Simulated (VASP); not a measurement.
# ZnO: single point with PBE

ZnO:

```xyz
2
Lattice="0.0000 2.1694 2.1694 2.1694 0.0000 2.1694 2.1694 2.1694 0.0000" Properties=species:S:1:pos:R:3 pbc="T T T"
Zn    0.0278   -0.0473   -0.0079
O     2.0934    2.1586    2.1835
```

The cell comes from a database or a generator and needn't be the stable form of this composition.

The cell isn't the ideal one: atoms moved at random, drawn with an rms of 0.05 Å.

```yaml
Program: VASP 6.6.1
Task: single point
Functional: PBE
Potentials_or_basis: VASP PAW PBE potentials, release 64 (Zn, O)
Cutoff: 520 eV
k_mesh: 11 × 11 × 11
Occupations: fermi-dirac, width 0.05 eV
Spin: no spin polarisation
```

```yaml
Pressure: 0.9 GPa
Largest_force: 0.265 eV/Å
Band_gap_on_the_k_mesh: 0.72 eV, indirect (least direct gap 1.85 eV)
```

Forces on the atoms (eV/Å):
```
Zn  -0.252  0.071  0.042
O    0.252 -0.071 -0.042
```

Stress tensor (GPa, compression positive):
```
 2.62  0.14  0.08
 0.14  0.11 -0.03
 0.08 -0.03 -0.11
```

Levels at points of the mesh, in eV from the valence-band top:
| k point | band 7 | band 8 | band 9 | band 10 | band 11 | band 12 |
| --- | --- | --- | --- | --- | --- | --- |
| (0.00, 0.00, 0.00) | -1.15 | -1.15 | -1.12 | 0.72 | 17.48 | 17.55 |

Wall time 100 s on 1 thread of Intel(R) Xeon(R) Platinum 8488C (Sapphire Rapids), on a shared host, peak memory 0.31 GiB.

Caveat: an odd mesh through Γ misses points on the zone boundary, where band edges often lie.
